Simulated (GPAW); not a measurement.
The system is YSb.

```
Sb Y
1.0
     0.00000    3.09500    3.09500
     3.09500    0.00000    3.09500
     3.09500    3.09500    0.00000
Sb Y
1 1
Direct
  0.00000 0.00000 0.00000
  0.50000 0.50000 0.50000
```

```yaml
Program: GPAW 26.7.0
Task: relaxation of cell and atoms
Functional: BLYP
Potentials_or_basis: PAW data sets generated in the run's folder for this functional
Cutoff: 600 eV
Basis: pw
k_mesh: 8 × 8 × 8
Occupations: fermi-dirac, width 0.05 eV
Spin: no spin polarisation
```

At the start: pressure 3.2 GPa; volume 29.65 Å³/atom.

Task: How do energy, volume and symmetry change on relaxing?

Result: Over 3 steps the energy falls by 16.3 meV/atom and the volume is 31.20 Å³/atom (+5.2 %); space group Fm-3m (No. 225, to 0.05 Å).

The path:
| step | energy change (eV) | largest force (eV/Å) | pressure (GPa) | volume (Å³) |
| --- | --- | --- | --- | --- |
| 1 | 0.0000 | 0.0000 | 3.23 | 59.29 |
| 2 | -0.0136 | 0.0000 | 2.39 | 60.06 |
| 3 | -0.0326 | 0.0000 | 0.12 | 62.40 |

Final structure:
```
Sb Y
1.0
     0.00000    3.14815    3.14815
     3.14815    0.00000    3.14815
     3.14815    3.14815    0.00000
Sb Y
1 1
Cartesian
  0.0000 0.0000 0.0000
  3.1482 3.1482 3.1482
```

Caveat: the real-space grid changes only in steps as the cell moves.

Run time: the BLYP cell relaxation behind this (2 atoms in its input) took 52 s (wall time) on one thread of Intel Xeon Platinum 8488C (Sapphire Rapids). The host was shared with other jobs, which can slow a run.
